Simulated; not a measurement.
# LaNiC2 under changes of volume

One of the cells (13.876 Å³/atom); the others are scaled copies at fixed shape and fractional positions:

```
CELL_PARAMETERS angstrom
3.99680 0.00000 0.00000
0.00000 2.26940 3.05973
0.00000 -2.26940 3.05973
ATOMIC_POSITIONS crystal
La 0.00000 0.00054 0.00054
Ni 0.50000 0.61158 0.61158
C 0.50000 0.15180 0.45108
C 0.50000 0.45108 0.15180
```

The cell is a database's computed one.

| Quantity | Value |
| --- | --- |
| Program | unnamed code |
| Functional | BLYP |
| Potentials or basis | built-in PAW |
| Cutoff | 420 eV (not typed: the program's choice for these potentials) |
| k mesh | 7 × 7 × 7 |
| Occupations | fermi-dirac, width 0.05 eV |
| Spin | collinear spin, ferromagnetic start |
| Starting moments | [0.0, 1.0, 0.0, 0.0] μB |

```tsv
volume (Å³/atom)	energy over the lowest point (meV/atom)	pressure (GPa)	largest force (eV/Å)
13.044	?	?	?
13.321	55.31	15.4	0.375
13.599	32.23	11.4	0.061
13.876	15.76	7.8	0.262
14.154	5.28	4.5	0.552
14.431	0.19	1.5	0.826
14.709	0.00	-1.2	1.083
```

**Question.** What does the run at 13.044 Å³/atom give?

**Answer.** Energy over the lowest point 85.71 meV/atom; pressure 19.9 GPa; largest force 0.725 eV/Å.

Worked out: A Birch-Murnaghan fit of order 3 (a polynomial in V^(-2/3)) to the other rows has its minimum at 14.58 Å³/atom with B0 = V·E''(V) = 141 GPa and B' = 4.1 at fixed shape and positions, which overstates the stiffness. It gives 85.61 meV/atom at 13.044 Å³/atom, against the run's 85.71, and -dE/dV = 19.8 GPa, against 19.9.

Energies are extrapolated to zero smearing.

Caveats: the PAW data sets come from PBE, with cores solved anew for the run's functional, which leaves a small shift of forces and pressure; the starting moments weren't kept; forces of over 1 eV/Å show positions far from the minimum, so gaps and moduli don't describe the material at rest (some runs).

Timing: 7 timed runs behind this (BLYP single point; inputs of 4 atoms) needed 27 to 38 s of wall time each (median 31 s), on 2 threads of AMD EPYC (Zen 3). Launch command: `dft run input.yaml --threads 2 --pin off --max-ram 5120MiB --backend cpu --events-out ev --progress --plain --runs-dir out`. The hosts were shared, and the program was a development build.
